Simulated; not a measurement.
## RbAu: the effect of functional

RbAu:

```xyz
2
Lattice="4.0426 0.0000 0.0000 0.0000 4.0426 0.0000 0.0000 0.0000 4.0426" Properties=species:S:1:pos:R:3 pbc="T T T"
Au    0.0000    0.0000    0.0000
Rb    2.0213    2.0213    2.0213
```

The cell isn't the ideal one: volume scaled by 0.96.

Alike in all runs:

| Property | Result |
| --- | --- |
| Program | unnamed code |
| Task | single point |
| Potentials or basis | all-electron LAPW, scalar-relativistic |
| Cutoff | 135 eV (chosen from the basis error) |
| Basis error allowed | 0.001 eV/atom |
| k mesh | 7 × 7 × 7 |
| Occupations | fermi-dirac, width 0.05 eV |
| Spin | no spin polarisation |

Q: One run gave: gap on the mesh 1.34 eV; pressure 0.7 GPa. Which functional did it use?
A. LDA
B. PBEsol
C. r2SCAN

A: C.

```tsv
functional	gap on the mesh (eV)	pressure (GPa)
LDA	1.01	-1.9
PBEsol	1.02	-0.2
r2SCAN	1.34	0.7
```

Caveats: spin-orbit coupling is left out, which moves the levels of the heavy elements; an odd mesh through Γ misses points on the zone boundary, where band edges often lie.

Runs at the PBE level aren't shown here.

Wall time of the runs with 2 atoms in the input: LDA single point, 6.9 s; PBEsol single point, 9.7 s; r2SCAN single point, 14 s. They ran on one thread of Intel Xeon at 2.7 GHz. The times give a sense of scale, and aren't a controlled comparison. The hosts were shared, and the program was a development build.
